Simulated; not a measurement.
Set up this calculation, as the native input.

```
Task                : single point
Functional          : PBE
Potentials or basis : built-in PAW
Cutoff              : 420 eV (not typed: the program's choice for these potentials)
k mesh              : 6 × 6 × 6
Occupations         : fermi-dirac, width 0.05 eV
Spin                : no spin polarisation
```

LaPd3:

```
La Pd
1.0
     4.22800    0.00000    0.00000
     0.00000    4.22800    0.00000
     0.00000    0.00000    4.22800
La Pd
1 3
Direct
  0.00000 0.00000 0.00000
  0.50000 0.50000 0.00000
  0.50000 0.00000 0.50000
  0.00000 0.50000 0.50000
```

The input as run:

input.yaml

```yaml
crystal:
  lattice:
    - [4.228, 0.0, 0.0]
    - [0.0, 4.228, 0.0]
    - [0.0, 0.0, 4.228]
  atoms:
    - { symbol: La, position: [0.0, 0.0, 0.0] }
    - { symbol: Pd, position: [0.5, 0.5, 0.0] }
    - { symbol: Pd, position: [0.5, 0.0, 0.5] }
    - { symbol: Pd, position: [0.0, 0.5, 0.5] }
hamiltonian:
  xc: pbe
  pseudopotentials: { kind: paw }
kpoints:
  mp_grid: { grid: [6, 6, 6] }
scf:
  occupations: { method: fermi_dirac, width: 0.05 }
output:
  forces: true
  stress: true
  eigenvalues: true
```

Potentials or basis: built-in PAW.

Command:

```bash
$ dft run input.yaml --threads 2 --pin off --max-ram 5120MiB --backend cpu --events-out ev --progress --plain --runs-dir out
```

It gave:

```yaml
Pressure: 0.5 GPa
Band_gap_on_the_k_mesh: none (metal or under the smearing width)
```

Wall time 1.7 s on 2 threads of Arm Neoverse V1 (shared host), peak memory 0.37 GiB.
